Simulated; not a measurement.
# Sr2CaWO6: the cell at several levels of theory

Aim: relax Sr2CaWO6 in the database structure with PBE and r2SCAN and see how far the functionals disagree on the cell.

Program: an electronic-structure code. PAW datasets, plane waves, zero pressure. (Simulation; spin polarisation is off.)

### 1 The cell

It is monoclinic, P2_1/c (No. 14); conventional cell a = 5.839 Å, b = 5.946 Å, c = 10.119 Å, β = 125.0°, 14.39 Å³ an atom. 

Structure file:

```xyz
20
Lattice="5.8388 0.0000 0.0000 0.0000 5.9459 0.0000 -5.8021 0.0000 8.2908" Properties=species:S:1:pos:R:3 pbc="T T T"
Sr   -2.9480    5.6984    6.2257
Sr   -0.0470    3.2205    2.0803
Sr    2.9848    0.2475    2.0651
Sr    0.0837    2.7254    6.2105
Ca    2.9194    2.9729    0.0000
Ca    0.0184    0.0000    4.1454
W    -2.9010    2.9729    4.1454
W     0.0000    0.0000    0.0000
O     2.4350    2.8053    2.2623
O    -0.4661    0.1676    6.4077
O    -2.3982    3.1406    6.0285
O     0.5028    5.7783    1.8831
O     1.3669    4.0918    4.4896
O     4.2679    4.8270    0.3442
O    -1.3301    1.8541    3.8012
O    -4.2311    1.1188    7.9466
O     1.8665    1.3728    4.5490
O     4.7675    1.6002    0.4036
O    -1.8297    4.5731    3.7418
O    -4.7308    4.3457    7.8872
```

### 2 Relaxation with PBE

File input.yaml:

```yaml
crystal:
  lattice:
    - [5.8388323636, 0.0, 0.0]
    - [0.0, 5.945887, 0.0]
    - [-5.8020675718, 0.0, 8.2907998949]
  atoms:
    - { symbol: Sr, position: [0.241298, 0.958369, 0.750921] }
    - { symbol: Sr, position: [0.241298, 0.541631, 0.250921] }
    - { symbol: Sr, position: [0.758702, 0.041631, 0.249079] }
    - { symbol: Sr, position: [0.758702, 0.458369, 0.749079] }
    - { symbol: Ca, position: [0.5, 0.5, 0.0] }
    - { symbol: Ca, position: [0.5, 0.0, 0.5] }
    - { symbol: W, position: [0.0, 0.5, 0.5] }
    - { symbol: W, position: [0.0, 0.0, 0.0] }
    - { symbol: O, position: [0.688184, 0.471811, 0.272873] }
    - { symbol: O, position: [0.688184, 0.028189, 0.772873] }
    - { symbol: O, position: [0.311816, 0.528189, 0.727127] }
    - { symbol: O, position: [0.311816, 0.971811, 0.227127] }
    - { symbol: O, position: [0.772204, 0.688172, 0.541512] }
    - { symbol: O, position: [0.772204, 0.811828, 0.041512] }
    - { symbol: O, position: [0.227796, 0.311828, 0.458488] }
    - { symbol: O, position: [0.227796, 0.188172, 0.958488] }
    - { symbol: O, position: [0.86489, 0.23088, 0.548675] }
    - { symbol: O, position: [0.86489, 0.26912, 0.048675] }
    - { symbol: O, position: [0.13511, 0.76912, 0.451325] }
    - { symbol: O, position: [0.13511, 0.73088, 0.951325] }
kpoints:
  mp_grid: { grid: [6, 4, 4] }
hamiltonian:
  xc: pbe
scf:
  occupations: { method: fermi_dirac, width: 0.02 }
relax:
  f_tol: 0.005
  cell: {}
```

The runs that follow: r2SCAN: cell and atoms.

Before running it: what results should come out? Wanted: for each run, a; b; c; β; volume; space group; SCF geometries.

The runs gave:

```
 level  a (Å)  b (Å)   c (Å)    β (°)  volume (Å³/atom)  space group  SCF geometries
   PBE  5.795  5.932  10.072  124.951            14.190       P2_1/c               9
r2SCAN  5.761  5.874  10.000  125.008            13.859       P2_1/c               7
```

From the start to the first minimum the volume moved by -1.4 %. r2SCAN gives the smallest cell and PBE the largest; they differ by 2.4 % in volume, a mean of 0.8 % in length.

Wall time of the runs with 20 atoms in the input: PBE relaxation, 25 s; r2SCAN relaxation, 25 s. They ran on one NVIDIA H100 GPU, with 2 threads of AMD EPYC 7R13 (Zen 3). The times give a sense of scale, and aren't a controlled comparison. The hosts were shared, so the times are rough. The program was a development build.
